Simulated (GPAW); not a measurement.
CoPd3:

```
CELL_PARAMETERS angstrom
3.85037 0.00000 0.00000
0.00000 3.85037 0.00000
0.00000 0.00000 3.85037
ATOMIC_POSITIONS crystal
Pd 0.50000 0.50000 0.00000
Pd 0.50000 0.00000 0.50000
Pd 0.00000 0.50000 0.50000
Co 0.00000 0.00000 0.00000
```

The cell comes from a database or a generator and needn't be the stable form of this composition.

```yaml
Program: GPAW 26.7.0
Task: relaxation of cell and atoms
Functional: PBEsol
Dispersion: D4
Potentials_or_basis: PAW data sets generated in the run's folder for this functional
Cutoff: 600 eV
Basis: pw
k_mesh: 5 × 5 × 5
Occupations: fermi-dirac, width 0.05 eV
Spin: collinear spin, ferromagnetic start
Starting_moments: "[0.0, 0.0, 0.0, 2.0] μB"
```

At the start: pressure -9.7 GPa; volume 14.27 Å³/atom.

Q: Where does the relaxation end?

A: Over 4 steps the energy falls by 22.2 meV/atom and the volume is 13.55 Å³/atom (-5.0 %); space group Pm-3m (No. 221, to 0.05 Å); moment 2.96 μB per cell.

Step by step:
| step | energy change (eV) | largest force (eV/Å) | pressure (GPa) | volume (Å³) |
| --- | --- | --- | --- | --- |
| 1 | 0.0000 | 0.0000 | -9.69 | 57.08 |
| 2 | -0.0287 | 0.0000 | -8.16 | 56.56 |
| 3 | -0.0881 | 0.0000 | 0.81 | 53.99 |
| 4 | -0.0890 | 0.0000 | -0.05 | 54.21 |

Final structure:
```yaml
crystal:
  lattice:
    - [3.78460, 0.00000, 0.00000]
    - [0.00000, 3.78460, 0.00000]
    - [0.00000, 0.00000, 3.78460]
  atoms:
    - { symbol: Pd, position: [0.50000, 0.50000, 0.00000] }
    - { symbol: Pd, position: [0.50000, 0.00000, 0.50000] }
    - { symbol: Pd, position: [0.00000, 0.50000, 0.50000] }
    - { symbol: Co, position: [0.00000, 0.00000, 0.00000] }
```

Caveat: each step starts from the last one's moments, so a moment once lost doesn't come back; the real-space grid changes only in steps as the cell moves; pairwise dispersion overbinds metals, which lowers pressure and volume.

The PBEsol+D4 cell relaxation behind this (4 atoms in its input) took 4.1 min (wall time) on one thread of Arm Neoverse V1. The host was shared, so the time is rough.
